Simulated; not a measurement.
# Bi2Se3 (Paraguanajuatite): the effect of functional

The system is Bi2Se3 (Paraguanajuatite).

```
CELL_PARAMETERS angstrom
2.07150 1.19598 9.54533
-2.07150 1.19598 9.54533
0.00000 -2.39196 9.54533
ATOMIC_POSITIONS crystal
Bi 0.59920 0.59920 0.59920
Bi 0.40080 0.40080 0.40080
Se 0.78830 0.78830 0.78830
Se 0.21170 0.21170 0.21170
Se 0.00000 0.00000 0.00000
```

Alike in all runs:

* Program: an electronic-structure code
* Task: band structure
* Potentials or basis: all-electron LAPW, scalar-relativistic
* Basis error allowed: 0.002 eV/atom
* k mesh: 8 × 8 × 8
* Occupations: fermi-dirac, width 0.05 eV
* Spin: no spin polarisation

One run gave: gap on the mesh 0.22 eV; pressure 2.6 GPa; largest force 0.16 eV/Å. Which functional did it use?
A. r2SCAN
B. PBEsol
C. PBE
D. LDA

C.

```csv
functional,cutoff,gap on the mesh (eV),pressure (GPa),largest force (eV/Å)
PBEsol,207 eV (chosen from the basis error),0.14,-0.3,0.15
LDA,208 eV (chosen from the basis error),0.10,-1.8,0.12
r2SCAN,207 eV (chosen from the basis error),0.49,1.4,0.08
PBE,207 eV (chosen from the basis error),0.22,2.6,0.16
```

Caveats: spin-orbit coupling is left out, which as a rule narrows the gap of such compounds by several tenths of an eV.

Wall time of the runs with 5 atoms in the input: PBE band structure, 47 s; r2SCAN band structure, 50 s; PBEsol band structure, 55 s; LDA band structure, 67 s. They ran on 4 threads of Arm Neoverse V1. Each time covers all that its run computed. The hosts were shared, and the program was a development build.
